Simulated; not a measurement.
Putting K into PtS2

Level of theory: DFT PBE+D3(BJ), scalar-relativistic, plane waves, PAW.

Cutoff 420 eV; k points 12×12×6 on the computed 3-atom cell (Γ-centred); Gaussian smearing, width 0.01 eV; no spin polarisation for the host; each changed cell takes a mesh and smearing chosen by its own gap and starts from the host's moments or customary ones, or runs without spin. Cells and atoms are relaxed to the nearest stationary point that keeps the symmetry of their start (forces under 0.02 to 0.04 eV/Å, stress under 0.1 to 0.2 GPa); energies are at zero smearing, without zero-point or thermal terms.

Relaxed host (gap on the mesh 0.07 eV):

```xyz
3
Lattice="3.5828 0.0000 0.0000 -1.7914 3.1028 0.0000 0.0000 0.0000 4.6629" Properties=species:S:1:pos:R:3 pbc="T T T"
Pt    0.0000    0.0000    0.0000
S     0.0000    2.0685    1.2069
S     1.7914    1.0343    3.4560
```

Cases: (1) 1 K in a 1×1×1 repeat of the cell, at (0.000 0.000 0.500) in fractions of that repeat, 2.33 Å from the nearest atom of the relaxed host; (2) 1 K in a 2×2×1 repeat of the cell, at (0.500 0.500 0.500) in fractions of that repeat, 2.33 Å from the nearest atom of the relaxed host.

Q: Give the energy per K taken from K metal (negative: uptake is favourable), the mean voltage, the swelling and the final surroundings.

A:
```tsv
case	formula	energy per K (eV)	mean voltage (V)	ΔV (%)	principal strains (%)	nearest host atoms of the first K	gap (eV)
1	KPtS2	-1.19	1.19	+60.1	+50.1 +3.3 +3.3	8 (PtS) from 3.13 Å	0
2	KPt4S8	-0.84	0.84	+54.5	+56.5 -0.7 -0.7	8 (PtS) from 3.17 Å	0
```

Each ion keeps what symmetry its start has, so a lower place off a symmetric site can be missed, above all for H.

Voltages count 1 electron per K and hold for the ions inside the host, not for its break-up into other phases.

Relaxed structure of case 1, the lowest per ion:

```cif
data_structure
_symmetry_space_group_name_H-M 'P 1'
_symmetry_Int_Tables_number 1
_cell_length_a 3.7003
_cell_length_b 3.7003
_cell_length_c 6.9998
_cell_angle_alpha 90.000
_cell_angle_beta 90.000
_cell_angle_gamma 120.000
_cell_volume 83.00
loop_
_atom_site_label
_atom_site_type_symbol
_atom_site_fract_x
_atom_site_fract_y
_atom_site_fract_z
_atom_site_occupancy
Pt1 Pt 0.00000 0.00000 0.00000 1
S1 S 0.33333 0.66667 0.17303 1
S2 S 0.66667 0.33333 0.82697 1
K1 K 0.00000 0.00000 0.50000 1
```

Spin-orbit coupling is left out. Spin polarisation was left out for KPt4S8 (a zero moment there is imposed), and a magnetic state may lie lower. In KPtS2, KPt4S8 a bond of the host changes by more than 0.6 Å or the volume by a third: the framework has rearranged or swollen or shrunk strongly, and the figure may no longer describe a topotactic step.

Cost: 3 runs of about 4.3 core-minutes in all, on Arm Neoverse V2 (shared hosts).